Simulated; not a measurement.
CoH:

```
CELL_PARAMETERS angstrom
0.00000 1.84296 1.84296
1.84296 0.00000 1.84296
1.84296 1.84296 0.00000
ATOMIC_POSITIONS crystal
Co 0.00000 0.00000 0.00000
H 0.50000 0.50000 0.50000
```

The cell comes from a database or a generator and needn't be the stable form of this composition.

```yaml
Program: an electronic-structure code
Task: relaxation of cell and atoms
Functional: r2SCAN
Potentials_or_basis: built-in PAW
Cutoff: "500 eV (not typed: the program's choice for these potentials)"
k_mesh: 12 × 12 × 12
Occupations: fermi-dirac, width 0.05 eV
Spin: collinear spin, ferromagnetic start
Starting_moments: "[2.0, 0.0] μB"
Hubbard_terms: Co d U = 8 eV
```

At the start: volume 6.26 Å³/atom.

Q: Where does the relaxation end?

A: It ends after 9 steps and the volume is 7.99 Å³/atom (+27.6 %); space group Fm-3m (No. 225, to 0.05 Å); moment 2.00 μB per cell.

The path:
```tsv
step	energy change (eV)	largest force (eV/Å)	volume (Å³)
1	0.0000	0.0000	12.52
2	-0.3215	0.0000	14.23
3	-0.3927	0.0000	15.38
4	-0.3998	0.0000	15.97
5	-0.3998	0.0000	15.95
6	-0.4075	0.0000	15.95
7	-0.4074	0.0000	15.98
8	-0.4074	0.0000	15.98
9	-0.4074	0.0000	15.98
```

Final structure:
```
Co H
1.0
     0.00000    1.99905    1.99905
     1.99905    0.00000    1.99905
     1.99905    1.99905    0.00000
Co H
1 1
Cartesian
  0.0000 0.0000 0.0000
  1.9991 1.9991 1.9991
```

Caveat: the magnetic or orbital state may not be the lowest; the electronic state changed during the relaxation; the volume moved by over 15 %; the plane-wave basis is chosen anew once the cell has moved, so the energies of steps on either side of that aren't comparable; the PAW data sets come from PBE, with cores solved anew for the run's functional, which leaves a small shift of forces and pressure; the U is typed as a test and isn't derived for this compound.

Run time: the r2SCAN+U cell relaxation behind this (2 atoms in its input) took 68 s (wall time) on 2 threads of Arm Neoverse V1, with a peak memory of 0.71 GiB. Command: `dft run input.yaml --threads 2 --pin off --max-ram 5632MiB --backend cpu --events-out ev --progress --plain --runs-dir out`. The host was shared with other jobs. The program was a development build.
